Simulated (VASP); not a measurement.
# k mesh for one kind of calculation, how far the need varies

VASP 6.6.1, Born charge from the Berry-phase polarisation with PBE. Wanted: Born charge by displacement within 0.02 e.

For each material the setting was tightened step by step while the others stayed fixed. A value counts as enough if it and every tighter one keep the quantity within half of the tolerance of the tightest run.

| Material | k mesh (largest spacing, 1/Å) |
|---|---|
| CdTe (F-43m) | 8 × 8 × 8 (0.21) |
| AlP (F-43m) | 8 × 8 × 8 (0.25) |
| KNbO₃ (P4mm) | 6 × 6 × 6 (0.26) |
| ZnS (P6_3mc) | 6 × 6 × 4 (0.31) |
| BN (F-43m) | 8 × 8 × 8 (0.38) |
| AlN (P6_3mc) | 6 × 6 × 4 (0.39) |
| SiC (F-43m) | 6 × 6 × 6 (0.41) |
| KCl (Fm-3m) | 4 × 4 × 4 (0.43) |

The spacing is the largest over the three reciprocal axes, with the factor 2π.

## The tuned input of one series: CdTe (F-43m), Born charge from the Berry-phase polarisation

PBE, Born charge from Berry-phase polarisation; PAW potentials Te, Cd (PBE set).

INCAR:
```
ALGO = Normal
DIPOL = 0.127 0.213 0.319
EDIFF = 1E-6
ENCUT = 280
GGA = PE
ISMEAR = 0
KPAR = 1
LASPH = T
LCALCPOL = T
LCHARG = F
LREAL = F
LWAVE = F
NELM = 120
PREC = Normal
SIGMA = 0.02
```

KPOINTS:
```
Automatic mesh
0
Gamma
  8 8 8
  0 0 0
```

POSCAR.step1:
```
CdTe
 1.0000000000000000
     0.0000000000000000    3.3123591529663194    3.3123591529663194
     3.3123591529663194    0.0000000000000000    3.3123591529663194
     3.3123591529663194    3.3123591529663194   -0.0000000000000000
 Te  Cd
   1   1
Direct
  0.7469810037081744  0.7469810037081744  0.7530189962918256
  0.0000000000000000  0.0000000000000000 -0.0000000000000000
```

POSCAR.step2:
```
CdTe
 1.0000000000000000
     0.0000000000000000    3.3123591529663194    3.3123591529663194
     3.3123591529663194    0.0000000000000000    3.3123591529663194
     3.3123591529663194    3.3123591529663194   -0.0000000000000000
 Te  Cd
   1   1
Direct
  0.7530189962918256  0.7530189962918256  0.7469810037081744
  0.0000000000000000  0.0000000000000000 -0.0000000000000000
```

Commands (each step's output is kept before the next begins):
```
cat potpaw_PBE.64/Te/POTCAR potpaw_PBE.64/Cd/POTCAR > POTCAR
cp POSCAR.step1 POSCAR
mpirun -np 2 vasp_std > vasp.out
rm WAVECAR CHG
cp POSCAR.step2 POSCAR
mpirun -np 2 vasp_std > vasp.out
```

Run times: 8 timed runs behind this (PBE relaxation; inputs of 2 to 5 atoms) took 8.8 min to 3.1 h of wall time each (median 32 min), on 2 to 4 MPI ranks of various AMD EPYC and Intel Xeon processors. The hosts were shared with other jobs, which can slow a run.
